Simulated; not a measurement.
Debugging cell relaxations under several functionals of HgTe, space group Cmcm (Python API).

At the Python prompt:
```pycon
>>> import warnings
>>> import dft
>>> import numpy as np
>>> def edges_and_angles(cell):
...     cell = np.asarray(cell)
...     a, b, c = np.linalg.norm(cell, axis=1)
...     cosines = cell[1] @ cell[2] / (b * c), cell[0] @ cell[2] / (a * c), cell[0] @ cell[1] / (a * b)
...     return (a, b, c, *np.degrees(np.arccos(cosines)))
...
>>> warnings.simplefilter("ignore", dft.DeckWarning)
>>> lattice = dft.Lattice.of(
...     [2.992518, -3.466929, 0.0],
...     [2.992518, 3.466929, 0.0],
...     [0.0, 0.0, 5.798157],
... )
>>> sites = [
...     ("Hg", [0.34305, 0.65695, 0.75]),
...     ("Hg", [0.65695, 0.34305, 0.25]),
...     ("Te", [0.784809, 0.215191, 0.75]),
...     ("Te", [0.215191, 0.784809, 0.25]),
... ]
>>> xtal = dft.Crystal(lattice=lattice)
>>> for symbol, position in sites:
...     xtal = xtal.atom(symbol, position)
...
>>> calc = (
...     xtal.calculation()
...     .basis(17 * dft.Ha)
...     .kpoints(4)
...     .occupations("fixed")
...     .relax(cell=True)
... )
>>> levels = [("pbesol", "d3bj"), ("pbesol", "none"), ("lda", "none")]
>>> print("level            a       b       c    alpha   beta  gamma  V/atom  steps")
level            a       b       c    alpha   beta  gamma  V/atom  steps
>>> for name, dispersion in levels:
...     seen = []
...     run = calc.functional(name, dispersion=dispersion).session().plan()
...     outcome = run.execute(on_event=lambda e: seen.append(e) if e["event"] == "relax_step" else None)
...     cell = outcome.lattice.cell_ang
...     label = name if dispersion == "none" else f"{name}+{dispersion}"
...     print("{:13s} {:7.4f} {:7.4f} {:7.4f} {:6.2f} {:6.2f} {:6.2f}".format(label, *edges_and_angles(cell)), f"{abs(np.linalg.det(cell)) / len(outcome.lattice.sites):7.3f} {len(seen):5d}")
...
RunWarning: iter 1: σ=0 fill of 36 bands saw a band overlap (occupied 10.4514 eV > unoccupied 8.3637 eV) — on an unconverged iterate often a transient of an unconverged empty band; one that stands at [...]
RunWarning: the bands overlap at the fill by count (36 filled at each k-point of a channel): the highest filled level, 13.116668 eV at k-index 11, stands 1.1416 eV over the lowest empty one, [...]
pbesol+d3bj    4.5506  4.5506  5.0072  90.00  90.00  96.10  25.775    12
pbesol         4.6575  4.6575  5.0333  90.00  90.00  96.15  27.139    12
lda            4.6193  4.6193  4.9609  90.00  90.00  96.44  26.296    13
```

No error stopped it. What is wrong with the input all the same?

The fault: fixed occupations, though the bands overlap at this level of theory. The correction:

```diff
--- before
+++ after
@@
     .kpoints(4)
-    .occupations("fixed")
+    .occupations("fermi_dirac", width=0.1)
     .relax(cell=True)
```

Typed at the interpreter:
```pycon
[earlier lines as before]
>>> calc = (
...     xtal.calculation()
...     .basis(17 * dft.Ha)
...     .kpoints(4)
...     .occupations("fermi_dirac", width=0.1)
...     .relax(cell=True)
... )
>>> levels = [("pbesol", "d3bj"), ("pbesol", "none"), ("lda", "none")]
>>> print("level            a       b       c    alpha   beta  gamma  V/atom  steps")
level            a       b       c    alpha   beta  gamma  V/atom  steps
>>> for name, dispersion in levels:
...     seen = []
...     run = calc.functional(name, dispersion=dispersion).session().plan()
...     outcome = run.execute(on_event=lambda e: seen.append(e) if e["event"] == "relax_step" else None)
...     cell = outcome.lattice.cell_ang
...     label = name if dispersion == "none" else f"{name}+{dispersion}"
...     print("{:13s} {:7.4f} {:7.4f} {:7.4f} {:6.2f} {:6.2f} {:6.2f}".format(label, *edges_and_angles(cell)), f"{abs(np.linalg.det(cell)) / len(outcome.lattice.sites):7.3f} {len(seen):5d}")
...
pbesol+d3bj    4.4256  4.4256  5.2707  90.00  90.00  97.01  25.616     9
pbesol         4.5034  4.5034  5.3867  90.00  90.00  97.43  27.082    11
lda            4.4609  4.4609  5.3083  90.00  90.00  97.51  26.181    12
```

Caveats:
- Dispersion corrections can be off by several per cent in the lattices of metals, and by several GPa in the pressure at a fixed cell.
- The mesh is modest for a metal, so energies can be off by several to tens of meV an atom and pressures by half a GPa or more; differences at equal mesh fare better.
- Edges and angles are those of the cell as typed, here a primitive one, not of the conventional cell.
- Spin-orbit coupling, which matters for elements this heavy, is left out.
- This cell is a computed structure, which may not be the phase found in nature.
- The whole script took 2.9 min on 1 thread of Arm Neoverse V1, on a shared host, peak memory 0.54 GiB.
